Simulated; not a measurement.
YN: tetragonal deformation path

Level of theory: DFT PBEsol, scalar-relativistic, plane waves, PAW. Cutoff 420 eV, Γ-centred 10×10×10 k-points, Gaussian smearing of 0.05 eV. No spin polarisation. Energies are free energies at this smearing, counted from the undisturbed cell; pressure is positive in compression.

Zero of the scan (as given, not relaxed at this level; it stands at -4.4 GPa; this zinc-blende form isn't the usual structure):

```xyz
2
Lattice="0.0000 2.6480 2.6480 2.6480 0.0000 2.6480 2.6480 2.6480 0.0000" Properties=species:S:1:pos:R:3 pbc="T T T"
Y     0.0000    0.0000    0.0000
N     3.9720    3.9720    3.9720
```

At fixed volume and fractional coordinates, lengths along (0.000, 0.000, 1.000) are scaled against those across it; ρ is that ratio over its starting value.

| ρ | ΔE (meV/atom) |
| --- | --- |
| 0.650 | 99.3 |
| 0.707 | 58.8 |
| 0.780 | 34.4 |
| 0.850 | 19.5 |
| 0.920 | 7.0 |
| 0.960 | 2.0 |
| 1.000 | 0.0 |
| 1.050 | 3.9 |
| 1.100 | 17.5 |
| 1.200 | 82.6 |
| 1.300 | 208.6 |
| 1.414 | 432.9 |
| 1.500 | 656.0 |

Q: Predict the pressure (GPa) at each point.

A:
```tsv
ρ	pressure (GPa)
0.650	-13.8
0.707	-10.9
0.780	-8.0
0.850	-6.0
0.920	-4.8
0.960	-4.5
1.000	-4.4
1.050	-4.5
1.100	-4.9
1.200	-6.2
1.300	-7.9
1.414	-9.8
1.500	-11.0
```

Run times: 13 of the runs behind this (PBEsol single point; inputs of 2 atoms) took 2.6 to 5 s of wall time each (median 4.6 s), on one thread (processor not recorded). The program was a development build.
